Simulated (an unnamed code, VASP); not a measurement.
**MoSe2: VASP beside the unnamed code**

The input INCAR:

```
SYSTEM = MoSe2
PREC = Accurate
ENCUT = 520
EDIFF = 1E-7
ISMEAR = 0
SIGMA = 0.013000000000000001
LREAL = .FALSE.
LASPH = .TRUE.
NELM = 80
ALGO = Normal
ISIF = 2
LWAVE = .FALSE.
LCHARG = .FALSE.
GGA = PE
```

KPOINTS

```
Automatic mesh
0
G
  9 9 2
  0 0 0
```

Contents of POSCAR:

```
MoSe2
1.0
    3.2880000000      0.0000000000      0.0000000000
   -1.6440000000      2.8474915276      0.0000000000
    0.0000000000      0.0000000000     12.9000000000
Mo Se
2 4
Direct
    0.6666666667      0.3333333333      0.7500000000
    0.3333333333      0.6666666667      0.2500000000
    0.6666666667      0.3333333333      0.3750000000
    0.3333333333      0.6666666667      0.8750000000
    0.6666666667      0.3333333333      0.1250000000
    0.3333333333      0.6666666667      0.6250000000
```

input.yaml

```yaml
crystal:
  lattice:
    - [3.288, 0.0, 0.0]
    - [-1.644, 2.8474915276, 0.0]
    - [0.0, 0.0, 12.9]
  atoms:
    - { symbol: Mo, position: [0.6666666667, 0.3333333333, 0.75] }
    - { symbol: Mo, position: [0.3333333333, 0.6666666667, 0.25] }
    - { symbol: Se, position: [0.6666666667, 0.3333333333, 0.375] }
    - { symbol: Se, position: [0.3333333333, 0.6666666667, 0.875] }
    - { symbol: Se, position: [0.6666666667, 0.3333333333, 0.125] }
    - { symbol: Se, position: [0.3333333333, 0.6666666667, 0.625] }
hamiltonian:
  xc: pbe
  pseudopotentials: { kind: paw }
kpoints:
  mp_grid: { grid: [9, 9, 2] }
scf:
  occupations: { method: gaussian, width: 0.013 }
output:
  forces: true
  stress: true
  eigenvalues: true
```

Alike in both runs: task single point; functional PBE; k mesh 9 × 9 × 2; occupations gaussian, width 0.013 eV; no spin polarisation.

|  | VASP | unnamed code |
| --- | --- | --- |
| version | VASP 6.6.1 | unnamed code |
| potentials or method | VASP PAW PBE potentials, release 64 (Mo_sv, Se) | unnamed-code PAW |
| plane-wave cutoff (eV) | 520 | 420 |
| valence electrons in the cell | 52 | 92 |

The unnamed code gave:

| Item | Value |
| --- | --- |
| gap on the k mesh at the Fermi level (eV) | 0.89 |
| least direct gap on the mesh (eV) | 1.38 |
| pressure (GPa) | 8.0 |
| largest component of the traceless stress (GPa) | 3.62 |
| rms of the force components (eV/Å) | 0.520 |

**Question.** What did VASP give for the same quantities?

**Answer.** gap on the k mesh at the Fermi level (eV): 0.88; least direct gap on the mesh (eV): 1.38; pressure (GPa): 8.3; largest component of the traceless stress (GPa): 3.68; rms of the force components (eV/Å): 0.540.

Atom by atom the forces differ by 0.020 eV/Å (rms over components). The two sets of potentials don't hold the same shells in valence.

Caveats: the cell's inner coordinates are idealised or old, which leaves forces on the atoms; this functional lacks dispersion, which binds the layers, so the pressure and a relaxed spacing across them are unreliable; an odd mesh through Γ misses points on the zone boundary, where band edges often lie (VASP); odd divisions of the mesh miss points on the zone boundary, where band edges often lie, so the gap on the mesh can be too wide (unnamed code). Expect the measured gap to be larger: semilocal functionals such as PBE lack the derivative discontinuity.

How long it took:

- unnamed code: 12 s of wall time on 2 threads of an Intel Xeon at 2.5 GHz (Skylake/Cascade Lake), started by `dft run input.yaml --threads 2 --pin off --max-ram 5632MiB --backend cpu --events-out ev --progress --plain --runs-dir out`.

Each run was timed once on a host shared with other jobs, which can slow it. A run may also have computed things that aren't shown. The unnamed code was a development build. These times show the scale of the cost.
